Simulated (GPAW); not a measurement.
Crystal: AlCu.

```xyz
2
Lattice="2.9975 0.0000 0.0000 0.0000 2.9975 0.0000 0.0000 0.0000 2.9975" Properties=species:S:1:pos:R:3 pbc="T T T"
Cu    1.4988    1.4988    1.4988
Al    0.0000    0.0000    0.0000
```

The cell comes from a database or a generator and needn't be the stable form of this composition.

| Item | Value |
| --- | --- |
| Program | GPAW 26.7.0 |
| Task | relaxation of cell and atoms |
| Functional | PBEsol |
| Dispersion | D3 |
| Potentials or basis | PAW data sets generated in the run's folder for this functional |
| Cutoff | 600 eV |
| Basis | pw |
| k mesh | 9 × 9 × 9 |
| Occupations | fermi-dirac, width 0.05 eV |
| Spin | no spin polarisation |

At the start: pressure -7.5 GPa; volume 13.47 Å³/atom.

Q: How do energy, volume and symmetry change on relaxing?

A: Over 4 steps the energy falls by 21.5 meV/atom and the volume is 12.60 Å³/atom (-6.4 %); space group Pm-3m (No. 221, to 0.05 Å).

Step by step:
```tsv
step	energy change (eV)	largest force (eV/Å)	pressure (GPa)	volume (Å³)
1	0.0000	0.0000	-7.52	26.93
2	-0.0154	0.0000	-6.20	26.57
3	-0.0427	0.0000	0.76	25.05
4	-0.0430	0.0000	-0.06	25.20
```

Final structure:
```
CELL_PARAMETERS angstrom
2.93192 0.00000 0.00000
0.00000 2.93192 0.00000
0.00000 0.00000 2.93192
ATOMIC_POSITIONS crystal
Cu 0.50000 0.50000 0.50000
Al 0.00000 0.00000 0.00000
```

Caveat: with this Cu data set, volumes or pressures lay over 1.5 % or 2 GPa off other programs in two to four cells of ten; the real-space grid changes only in steps as the cell moves; pairwise dispersion overbinds metals, which lowers pressure and volume.

Time and hardware: the PBEsol+D3 cell relaxation behind this (2 atoms in its input) took 50 s of wall time on one thread of Arm Neoverse V1. The host was shared with other jobs.
